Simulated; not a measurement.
# ScAs (Fm-3m): single point with RPBE

Aim: the single point of ScAs with RPBE.

Program: an electronic-structure code. These are calculated values, not measurements. Logs are shortened: lines on timing, memory, paths and dates and some standing lists are left out, and cuts for length are marked.

**1. The structure**

The structure is cubic, space group Fm-3m (No. 225). The conventional cell has a = 5.464 Å, b = 5.464 Å, c = 5.464 Å, α = 90.00°, β = 90.00°, γ = 90.00°. As (site symmetry m-3m) is surrounded by 6 Sc at 2.73 Å. Sc (site symmetry m-3m) has 6 As at 2.73 Å as nearest neighbours.

**2. Single point, RPBE**

Input file input.yaml:

```yaml
crystal:
  lattice:
    - [0.0, 2.732, 2.732]
    - [2.732, 0.0, 2.732]
    - [2.732, 2.732, 0.0]
  atoms:
    - { symbol: As, position: [0.5, 0.5, 0.5] }
    - { symbol: Sc, position: [0.0, 0.0, 0.0] }
kpoints:
  mp_grid: { grid: [8, 8, 8] }
scf:
  occupations: { method: gaussian, width: 0.1 }
hamiltonian:
  xc: rpbe
  pseudopotentials: { kind: all_electron, lapw: { basis_error: 0.001 } }
output:
  forces: true
  stress: true
  eigenvalues: true
```

Potentials or basis: all-electron LAPW, scalar-relativistic.

Run with:

```
$ dft run input.yaml --threads 1 --pin off --max-ram 3072MiB --backend cpu --events-out ev --progress --plain --runs-dir out
```

Standard output:

```text
Warning: RAYON_NUM_THREADS=1 ignored (pool sized by the plan → 1); use --threads N
LAPW: plane waves up to 7.849 Å⁻¹, error target 1.0e-3 eV per atom; small_component_spin mean_spin; Sc in spheres of 1.376 Å, 11 of its electrons in bands, Dirac shells []; As in spheres of 1.356 Å, 23 of its electrons in bands, Dirac shells [] (how accurate: hamiltonian.pseudopotentials.lapw.basis_error, Limitations)
Engine: dft, aarch64-unknown-linux-gnu
Pseudopotentials: kind: all_electron
Pseudopotential: As, LAPW, valence charge 23, lapw/all_electron/scalar/gaussian/As, Koelling and Harmon's equation, gaussian nucleus
Pseudopotential: Sc, LAPW, valence charge 11, lapw/all_electron/scalar/gaussian/Sc, Koelling and Harmon's equation, gaussian nucleus
Functional definition: RPBE
  parameter kappa = 0.804
  parameter beta = 0.06672455060314922
  exchange = rpbe_x(kappa = kappa, mu = beta*pi^2/3)
  correlation = pbe_c(beta = beta)
Crystal: 2 atoms, lattice volume = 40.782 Å³
Basis set: ecut = 234.73440860714433 eV, 331 PW (Γ), exchange–correlation at level 2
Bands: 21, of which v1, the nominal top of the filled ones, is band 17 counted from 1 (16 counted from 0)
Symmetry: 48 space group operations
Space group: Fm-3m (ITA 225), of the structure as read, at distance tolerance 3.4e-5 Å
k-points: 29 of 512
Non-local potential: As, projectors of the file, none
Non-local potential: Sc, projectors of the file, none
Initial density: superposition of atomic densities (chi_scale 0.1, normalization cell, long waves kept (reshape's long-wave potential 0.00 eV rms))
Initial wavefunctions: plane waves of lowest kinetic energy (no species holds an atomic orbital)
Functional: x = rpbe, c = pbe(β = 0.06672455060314922)
iter 1 solved again at ethr=2.39e-3 eV; its pass at ethr=1.00e-1 eV (dr2=8.14e-1 eV) is discarded
SCF iter   1: F=—  HF=-82332.600312 eV  |F-HF|=—  |Δ(HF+E_count)|=         —  Δρ=3.30e-2  dr2=8.15e-1  ethr=2.39e-3  ⟨swp⟩=2.0  Hψ=4015  notcnv=0
preconditioner: auto → Kerker (q_TF=auto, 2.647 Å⁻¹)  [metal: Δε(μ)=0.101 eV  Ē_g=7.554 eV  σ=0.100 eV  W_gap=0.50  n_scr=14 (ndim 8)  ℏωp=16.4 eV  f_vac=0.000  D(μ)=0.33/eV (n_scr^D=0)]
SCF iter   2: F=—  HF=-82332.353124 eV  |F-HF|=—  |Δ(HF+E_count)|=   2.47e-1  Δρ=1.42e-2  dr2=1.34e-1  ethr=2.39e-3  ⟨swp⟩=2.1  Hψ=1977  notcnv=0
preconditioner: auto → none  [insulator: Δε(μ)=0.237 eV  Ē_g=6.872 eV  σ=0.100 eV  W_gap=0.55  n_scr=14 (ndim 8)  ℏωp=16.4 eV  f_vac=0.000  D(μ)=0.33/eV (n_scr^D=0)  ε∞_Penn≈6.7]
SCF iter   3: F=—  HF=-82332.360218 eV  |F-HF|=—  |Δ(HF+E_count)|=   7.09e-3  Δρ=5.46e-3  dr2=1.44e-2  ethr=3.94e-4  ⟨swp⟩=2.0  Hψ=1827  notcnv=0
SCF iter   4: F=—  HF=-82332.370947 eV  |F-HF|=—  |Δ(HF+E_count)|=         —  Δρ=2.67e-3  dr2=4.28e-3  ethr=4.24e-5  ⟨swp⟩=2.0  Hψ=1819  notcnv=0
the basis was enlarged: its passes take 166.3 KiB over the memory plan, 1 of 1 planned eigensolver slots
iter 5 solved again at ethr=9.83e-7 eV; its pass at ethr=1.26e-5 eV (dr2=3.34e-4 eV) is discarded
SCF iter   5: F=—  HF=-82332.371322 eV  |F-HF|=—  |Δ(HF+E_count)|=   3.75e-4  Δρ=7.43e-4  dr2=3.37e-4  ethr=9.83e-7  ⟨swp⟩=2.0  Hψ=3071  notcnv=0
SCF iter   6: F=—  HF=-82332.371388 eV  |F-HF|=—  |Δ(HF+E_count)|=   6.60e-5  Δρ=2.02e-4  dr2=2.64e-5  ethr=9.83e-7  ⟨swp⟩=2.0  Hψ=1820  notcnv=0
SCF iter   7: F=—  HF=-82332.371391 eV  |F-HF|=—  |Δ(HF+E_count)|=   3.61e-6  Δρ=2.61e-5  dr2=4.01e-7  ethr=7.76e-8  ⟨swp⟩=2.0  Hψ=1819  notcnv=0
SCF iter   8: F=-82332.371391 eV  HF=-82332.371391 eV  |F-HF|=3.27e-9  |Δ(HF+E_count)|=   5.01e-8  Δρ=1.93e-6  dr2=5.84e-10  ethr=1.18e-9  ⟨swp⟩=3.0  Hψ=1896  notcnv=0
SCF 1 converged in 8 iterations: F = -82332.371391 eV  dr2 = 5.84e-10
SCF converged after 8 iterations
Free energy (F): -82332.371391 eV
Harris-Foulkes:  -82332.371391 eV  (|F-HF|=3.27e-9)
Internal energy: -82332.369814 eV  (E = F + TS)
E sigma→0 (E₀):  -82332.370603 eV
Entropy (-TS):   -0.001578 eV (-0.789 meV/atom)
Fermi energy:    11.695404 eV
--- Per-component energies (eV) ---
  E_band       = -1385.981846
  E_kinetic    = 83888.847100
  E_xc         = -3358.147861
  E_electrostatic = -162863.069053  (all electrons and nuclei)
  E_smearing   = -0.001578  (= −TS)
  E_closure    = 0.000000  (closes the sum)
  E_atoms      = -82321.119875  (free atoms, spherical and without spin; not in F)
  Σ components = -82332.371391   (vs F -82332.371391, Δ=0.00e0)
  Basis errors (estimates in eV, not in F): energy 2.8e-4 per atom: plane waves 2.4e-4 (1.3e-4 summed), levels above the bands 1.5e-99, relativity 1.6e-8, radial functions 4.6e-5, core shells 6.1e-7; eigenvalues (radial functions only) 1.4e-6; not estimated: angular momenta, meshes, grids; target (lapw.basis_error) 1.0e-3; muffin-tin radii Sc 1.376 Å, As 1.356 Å
--- Forces (eV/Å), atoms counted from 1 ---
  atom   1  As     0.00000000    -0.00000000    -0.00000000
  atom   2  Sc    -0.00000000     0.00000000     0.00000000
  max |Σ_I F_I| component: 1.25e-30 eV/Å
--- Stress (GPa, compression-positive) ---
        3.410360      -0.000000       0.000000
       -0.000000       3.410360       0.000000
        0.000000       0.000000       3.410360
  P = ⅓ Tr σ = 3.4104 GPa (34.104 kbar)
--- Band table (eV; the first three rows and the last of 29) ---
  k-point 0: bands = ["-172.6381", "-115.9165", "-115.9165", "-115.9165", "-37.9971", "-22.9027", "-22.9027", "-22.8865", "-22.8865", "-22.8865", "-16.5259", "-16.5259", "-16.5259", "0.0966", "12.6396", "12.6396", "12.6396", "12.7588", "12.7588", "12.7588", "13.1504"]
  k-point 1: bands = ["-172.6381", "-115.9165", "-115.9165", "-115.9165", "-37.9960", "-22.9031", "-22.9031", "-22.8865", "-22.8863", "-22.8863", "-16.5397", "-16.5263", "-16.5263", "0.2816", "11.0389", "11.5549", "11.5549", "12.9848", "12.9848", "13.3641", "14.3748"]
  k-point 2: bands = ["-172.6381", "-115.9165", "-115.9165", "-115.9165", "-37.9935", "-22.9040", "-22.9040", "-22.8863", "-22.8857", "-22.8857", "-16.5726", "-16.5272", "-16.5272", "0.7877", "9.0987", "10.5905", "10.5905", "13.4308", "13.4308", "13.6718", "15.8730"]
  k-point 28: bands = ["-172.6381", "-115.9165", "-115.9165", "-115.9165", "-37.9878", "-22.9038", "-22.9015", "-22.8856", "-22.8856", "-22.8836", "-16.5801", "-16.5801", "-16.5554", "1.8436", "8.7000", "8.7000", "9.2887", "13.9705", "13.9705", "14.5470", "14.6834"]
```

Run time: 4.6 s. Hardware: 1 thread of Arm Neoverse V2, shared host; peak memory 0.27 GiB.

Results:

| Quantity | Value |
| --- | --- |
| Free energy | -82332.3714 eV |
| Pressure | 3.4 GPa |
| Band gap on the k mesh | none (metal or under the smearing width) |
